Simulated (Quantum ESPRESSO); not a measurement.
# KNbO3 (Pm-3m) in Quantum ESPRESSO: further runs, part 4 of 5

Quantum ESPRESSO 7.5.

### 5 Berry-phase polarisation, WC (atoms moved at random, drawn with an rms of 0.15 Å)

Contents of pw.in:

```
&CONTROL
  calculation = 'scf'
  prefix = 'pwscf'
  outdir = './tmp'
  pseudo_dir = './pseudo'
  tprnfor = .true.
  tstress = .true.
  disk_io = 'low'
/
&SYSTEM
  ibrav = 0
  nat = 5
  ntyp = 3
  ecutwfc = 70
  nbnd = 28
  input_dft = 'wc'
  occupations = 'smearing'
  smearing = 'fd'
  degauss = 0.00367493
/
&ELECTRONS
  conv_thr = 1d-09
  electron_maxstep = 120
  mixing_beta = 0.5
/
ATOMIC_SPECIES
Nb    92.9064 Nb_ONCV_PBE-1.2.upf
K     39.0983 K_ONCV_PBE-1.2.upf
O     15.9990 O_ONCV_PBE-1.2.upf
CELL_PARAMETERS angstrom
   4.0291827800    0.0000000000    0.0000000000
   0.0000000000    4.0291827800    0.0000000000
   0.0000000000    0.0000000000    4.0291827800
ATOMIC_POSITIONS crystal
Nb     0.5369160000    0.5076830000    0.4433520000
K      0.0600190000   -0.0166430000   -0.0251370000
O      0.5107460000    0.5188510000    0.0073790000
O      0.5158740000    0.0312700000    0.5048970000
O      0.0177310000    0.5072820000    0.4749590000
K_POINTS automatic
4 4 4 0 0 0
```

Contents of scf2.in:

```
&CONTROL
  calculation = 'scf'
  prefix = 'pwscf'
  outdir = './tmp'
  pseudo_dir = './pseudo'
  tprnfor = .true.
  tstress = .true.
  disk_io = 'low'
/
&SYSTEM
  ibrav = 0
  nat = 5
  ntyp = 3
  ecutwfc = 70
  nbnd = 28
  input_dft = 'wc'
  occupations = 'fixed'
/
&ELECTRONS
  conv_thr = 1d-11
  electron_maxstep = 120
  mixing_beta = 0.5
  startingpot = 'file'
  startingwfc = 'file'
/
ATOMIC_SPECIES
Nb    92.9064 Nb_ONCV_PBE-1.2.upf
K     39.0983 K_ONCV_PBE-1.2.upf
O     15.9990 O_ONCV_PBE-1.2.upf
CELL_PARAMETERS angstrom
   4.0291827800    0.0000000000    0.0000000000
   0.0000000000    4.0291827800    0.0000000000
   0.0000000000    0.0000000000    4.0291827800
ATOMIC_POSITIONS crystal
Nb     0.5369160000    0.5076830000    0.4433520000
K      0.0600190000   -0.0166430000   -0.0251370000
O      0.5107460000    0.5188510000    0.0073790000
O      0.5158740000    0.0312700000    0.5048970000
O      0.0177310000    0.5072820000    0.4749590000
K_POINTS automatic
4 4 4 0 0 0
```

Contents of berry1.in:

```
&CONTROL
  calculation = 'nscf'
  prefix = 'pwscf'
  outdir = './tmp'
  pseudo_dir = './pseudo'
  disk_io = 'low'
  lberry = .true.
  gdir = 1
  nppstr = 8
/
&SYSTEM
  ibrav = 0
  nat = 5
  ntyp = 3
  ecutwfc = 70
  input_dft = 'wc'
  occupations = 'fixed'
/
&ELECTRONS
  conv_thr = 1d-10
  electron_maxstep = 120
  mixing_beta = 0.5
/
ATOMIC_SPECIES
Nb    92.9064 Nb_ONCV_PBE-1.2.upf
K     39.0983 K_ONCV_PBE-1.2.upf
O     15.9990 O_ONCV_PBE-1.2.upf
CELL_PARAMETERS angstrom
   4.0291827800    0.0000000000    0.0000000000
   0.0000000000    4.0291827800    0.0000000000
   0.0000000000    0.0000000000    4.0291827800
ATOMIC_POSITIONS crystal
Nb     0.5369160000    0.5076830000    0.4433520000
K      0.0600190000   -0.0166430000   -0.0251370000
O      0.5107460000    0.5188510000    0.0073790000
O      0.5158740000    0.0312700000    0.5048970000
O      0.0177310000    0.5072820000    0.4749590000
K_POINTS automatic
8 4 4 0 0 0
```

Contents of berry2.in:

```
&CONTROL
  calculation = 'nscf'
  prefix = 'pwscf'
  outdir = './tmp'
  pseudo_dir = './pseudo'
  disk_io = 'low'
  lberry = .true.
  gdir = 2
  nppstr = 8
/
&SYSTEM
  ibrav = 0
  nat = 5
  ntyp = 3
  ecutwfc = 70
  input_dft = 'wc'
  occupations = 'fixed'
/
&ELECTRONS
  conv_thr = 1d-10
  electron_maxstep = 120
  mixing_beta = 0.5
/
ATOMIC_SPECIES
Nb    92.9064 Nb_ONCV_PBE-1.2.upf
K     39.0983 K_ONCV_PBE-1.2.upf
O     15.9990 O_ONCV_PBE-1.2.upf
CELL_PARAMETERS angstrom
   4.0291827800    0.0000000000    0.0000000000
   0.0000000000    4.0291827800    0.0000000000
   0.0000000000    0.0000000000    4.0291827800
ATOMIC_POSITIONS crystal
Nb     0.5369160000    0.5076830000    0.4433520000
K      0.0600190000   -0.0166430000   -0.0251370000
O      0.5107460000    0.5188510000    0.0073790000
O      0.5158740000    0.0312700000    0.5048970000
O      0.0177310000    0.5072820000    0.4749590000
K_POINTS automatic
4 8 4 0 0 0
```

Contents of berry3.in:

```
&CONTROL
  calculation = 'nscf'
  prefix = 'pwscf'
  outdir = './tmp'
  pseudo_dir = './pseudo'
  disk_io = 'low'
  lberry = .true.
  gdir = 3
  nppstr = 8
/
&SYSTEM
  ibrav = 0
  nat = 5
  ntyp = 3
  ecutwfc = 70
  input_dft = 'wc'
  occupations = 'fixed'
/
&ELECTRONS
  conv_thr = 1d-10
  electron_maxstep = 120
  mixing_beta = 0.5
/
ATOMIC_SPECIES
Nb    92.9064 Nb_ONCV_PBE-1.2.upf
K     39.0983 K_ONCV_PBE-1.2.upf
O     15.9990 O_ONCV_PBE-1.2.upf
CELL_PARAMETERS angstrom
   4.0291827800    0.0000000000    0.0000000000
   0.0000000000    4.0291827800    0.0000000000
   0.0000000000    0.0000000000    4.0291827800
ATOMIC_POSITIONS crystal
Nb     0.5369160000    0.5076830000    0.4433520000
K      0.0600190000   -0.0166430000   -0.0251370000
O      0.5107460000    0.5188510000    0.0073790000
O      0.5158740000    0.0312700000    0.5048970000
O      0.0177310000    0.5072820000    0.4749590000
K_POINTS automatic
4 4 8 0 0 0
```

Potentials or basis: SG15 PBE 1.2.

Launch:

```
OMP_NUM_THREADS=1 pw.x -in pw.in > pw.out
OMP_NUM_THREADS=1 pw.x -in scf2.in > scf2.out
OMP_NUM_THREADS=1 pw.x -in berry1.in > berry1.out
OMP_NUM_THREADS=1 pw.x -in berry2.in > berry2.out
OMP_NUM_THREADS=1 pw.x -in berry3.in > berry3.out
```

pw.out:

```text
This program is part of the open-source Quantum ESPRESSO suite
     for quantum simulation of materials; please cite
         "P. Giannozzi et al., J. Phys.:Condens. Matter 21 395502 (2009);
         "P. Giannozzi et al., J. Phys.:Condens. Matter 29 465901 (2017);
         "P. Giannozzi et al., J. Chem. Phys. 152 154105 (2020);
     in publications or presentations arising from this work. More details at

     IMPORTANT: XC functional enforced from input :
     Exchange-correlation= WC
                           (   1   4  11   4   0   0   0)
     Any further DFT definition will be discarded
     Please, verify this is what you really want

     G-vector sticks info
     --------------------
     sticks:   dense  smooth     PW     G-vecs:    dense   smooth      PW
     Sum        1305    1305    377                35033    35033    5575

     Using Slab Decomposition

[... 457 lines left out ...]
   -46.4050 -22.9432 -22.6344 -22.6225 -19.1192  -8.4688  -7.5861  -7.5341
    -2.8671  -2.8458  -2.7473   3.1173   3.3810   4.0973   4.2504   4.4677
     4.9001   7.2615   7.3140   8.1929  12.8893  13.0424  13.4114  16.1533
    17.6155  17.8064  18.1071  18.6908

     the Fermi energy is     9.1454 ev

!    total energy              =    -266.97208429 Ry
     estimated scf accuracy    <          1.2E-10 Ry
     smearing contrib. (-TS)   =      -0.00000000 Ry
     internal energy E=F+TS    =    -266.97208429 Ry

     The total energy is F=E-TS. E is the sum of the following terms:
     one-electron contribution =     -79.43664470 Ry
     hartree contribution      =      59.42520869 Ry
     xc contribution           =     -43.25702096 Ry
     ewald contribution        =    -203.70362732 Ry

     convergence has been achieved in  12 iterations

     Forces acting on atoms (cartesian axes, Ry/au):

     atom    1 type  1   force =     0.01652873   -0.01502247    0.09461194
     atom    2 type  2   force =    -0.01865329    0.01692539   -0.00573153
     atom    3 type  3   force =     0.00333714    0.00711089   -0.09435918
     atom    4 type  3   force =     0.00487534   -0.02463230   -0.00887501
     atom    5 type  3   force =    -0.00608792    0.01561849    0.01435377

     Total force =     0.142405     Total SCF correction =     0.000014

     Computing stress (Cartesian axis) and pressure

          total   stress  (Ry/bohr**3)                   (kbar)     P=       -5.37
  -0.00029143  -0.00003326   0.00000320          -42.87       -4.89        0.47
  -0.00003326  -0.00044343  -0.00003640           -4.89      -65.23       -5.36
   0.00000320  -0.00003640   0.00062542            0.47       -5.36       92.00

=------------------------------------------------------------------------------=
   JOB DONE.
=------------------------------------------------------------------------------=
```

scf2.out:

```text
This program is part of the open-source Quantum ESPRESSO suite
     for quantum simulation of materials; please cite
         "P. Giannozzi et al., J. Phys.:Condens. Matter 21 395502 (2009);
         "P. Giannozzi et al., J. Phys.:Condens. Matter 29 465901 (2017);
         "P. Giannozzi et al., J. Chem. Phys. 152 154105 (2020);
[... 445 lines left out ...]
  -0.00003326  -0.00044339  -0.00003640           -4.89      -65.22       -5.36
   0.00000320  -0.00003640   0.00062546            0.47       -5.36       92.01

=------------------------------------------------------------------------------=
   JOB DONE.
=------------------------------------------------------------------------------=
```

It took 7.6 min on 1 thread of Arm Neoverse V1, shared host; peak memory 0.13 GiB.

Results:

```
Free energy            : -3632.3403 eV
Largest force          : 2.499 eV/Å
Band gap on the k mesh : 1.86 eV, indirect (least direct gap 2.68 eV)
```

Forces on the atoms (eV/Å):
```
Nb   0.425 -0.386  2.433
K   -0.480  0.435 -0.147
O    0.086  0.183 -2.426
O    0.125 -0.633 -0.228
O   -0.157  0.402  0.369
```

Berry-phase polarisation along the lattice vectors (C/m²): 0.719, -0.683, 1.002; quanta: 0.987, 0.987, 0.987

Berry phases in units of 2π:
| direction | ionic | electronic | their sum is defined modulo |
| --- | --- | --- | --- |
| a1 | -0.214 | 0.942 | 1 |
| a2 | -0.205 | -0.487 | 1 |
| a3 | 0.461 | 0.555 | 1 |

Caveat: the potentials were made for another functional, which shifts forces and pressure; the cutoff is too short for stress, so the log's stress isn't used. A k mesh can miss the band edges.

(Part 4 of 5 ends here.)
